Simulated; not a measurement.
# Two inputs for V₂O₅

Cell: a Materials Project structure (computed, not necessarily an observed phase), atoms as given.

```cif
data_V2O5
_symmetry_space_group_name_H-M 'Pnma'
_symmetry_Int_Tables_number 62
_cell_length_a 9.9843
_cell_length_b 3.5724
_cell_length_c 9.9715
_cell_angle_alpha 90.000
_cell_angle_beta 90.000
_cell_angle_gamma 90.000
loop_
_atom_site_label
_atom_site_type_symbol
_atom_site_symmetry_multiplicity
_atom_site_Wyckoff_symbol
_atom_site_fract_x
_atom_site_fract_y
_atom_site_fract_z
V1 V 4 c 0.1252 0.7500 0.0154
V5 V 4 c 0.0704 0.2500 0.6048
O9 O 4 c 0.0039 0.7500 0.2534
O10 O 4 c 0.0634 0.7500 0.5433
O11 O 4 c 0.0709 0.2500 0.0355
O12 O 4 c 0.2098 0.7500 0.8801
O13 O 4 c 0.2441 0.2500 0.6398
```

One atom of each set is listed.

Reference run. Method: Kohn–Sham DFT, PBE, plane waves and PAW, scalar-relativistic, 420 eV cutoff, Γ-centred 3×6×3 k-points, Fermi–Dirac smearing 0.02 eV.

**Question.** The input is changed as follows: `kpoints.mp_grid.grid`: [3, 6, 3] → [1, 1, 1]; `scf.max_iter`: not typed → 60. What happens to V_zz (10²¹ V/m²) and η?

**Answer.** 

| site | V_zz reference | η reference | V_zz changed | η changed |
| --- | --- | --- | --- | --- |
| V1 | 1.06 | 0.15 | 4.11 | 0.19 |
| V5 | -1.53 | 0.73 | 2.79 | 0.43 |
| O9 | 1.47 | 0.72 | 0.76 | 0.32 |
| O10 | -4.73 | 0.72 | -8.10 | 0.34 |
| O11 | -5.23 | 0.61 | -8.66 | 0.21 |
| O12 | -2.24 | 0.17 | -2.22 | 0.87 |
| O13 | -4.48 | 0.12 | -5.59 | 0.15 |

The largest change of V_zz along a kept axis is on O11, from -5.23 to -8.66. Where |V_zz| stays above 0.1 and the axes keep their order, η moves most on O12, from 0.17 to 0.87. On O11, O10, V1 V_xx and V_yy change places (or their axes turn by over 50°), so the two values of η hide a larger change. On V5, O9 the largest principal value lies along another axis in the second run, so the two V_zz can't be compared directly. At these positions the changed run has forces up to 6.1 eV/Å, so its atoms aren't at their own equilibrium. SCF iterations: 12 and 14. The changed input holds the Γ point alone as its k-mesh, so its numbers aren't properties of the crystal.

On the reference run: The largest force is 0.6 eV/Å, so the atoms aren't at the calculated equilibrium and relaxing them would move these values.

Timing: of two timed runs behind this (inputs of 28 atoms), the shorter needed 8.6 s of wall time and the longer 90 s, on one thread of Arm Neoverse V2. Launch command: `dft run input.yaml --threads 1 --pin off --max-ram 3072MiB --backend cpu --events-out ev --progress --plain --runs-dir out`. The hosts were shared, so the times are rough. The program was a development build.
